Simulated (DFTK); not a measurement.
## Li under changes of volume

One of the cells (21.609 Å³/atom); the others are scaled copies at fixed shape and fractional positions:

```xyz
1
Lattice="-1.7547 1.7547 1.7547 1.7547 -1.7547 1.7547 1.7547 1.7547 -1.7547" Properties=species:S:1:pos:R:3 pbc="T T T"
Li    0.0000    0.0000    0.0000
```

* Program: DFTK 0.8.2
* Functional: PBE
* Potentials or basis: dojo.nc.sr.pbe.v0_4_1.standard.upf (PBE)
* Cutoff: 1007 eV
* k mesh: 11 × 11 × 11
* Occupations: fermi-dirac, width 0.05 eV
* Spin: no spin polarisation

```csv
volume (Å³/atom),energy over the lowest point (meV/atom),pressure (GPa)
20.312,0.00,-0.1
20.744,?,?
21.177,1.66,-0.6
21.609,3.51,-0.8
22.041,5.97,-1.0
22.473,8.98,-1.2
22.905,12.49,-1.4
```

**Question.** What does the run at 20.744 Å³/atom give?

**Answer.** Energy over the lowest point 0.47 meV/atom; pressure -0.3 GPa.

Worked out: A Birch-Murnaghan fit of order 3 (a polynomial in V^(-2/3)) to the other rows has its minimum at 20.27 Å³/atom, just outside them, with B0 = V·E''(V) = 14.0 GPa and B' = 3.3. It gives 0.46 meV/atom at 20.744 Å³/atom, against the run's 0.47, and -dE/dV = -0.3 GPa, against -0.3.

Energies are extrapolated to zero smearing.

Caveats: the minimum lies near or beyond the end of the volumes run.

Cost: 7 timed runs behind this (PBE single point) took 18 to 20 s of wall time each (median 19 s), on one thread of Intel Xeon Platinum 8488C (Sapphire Rapids). Launch command: `julia --threads=1 run.jl`. The hosts were shared with other jobs, which can slow a run.
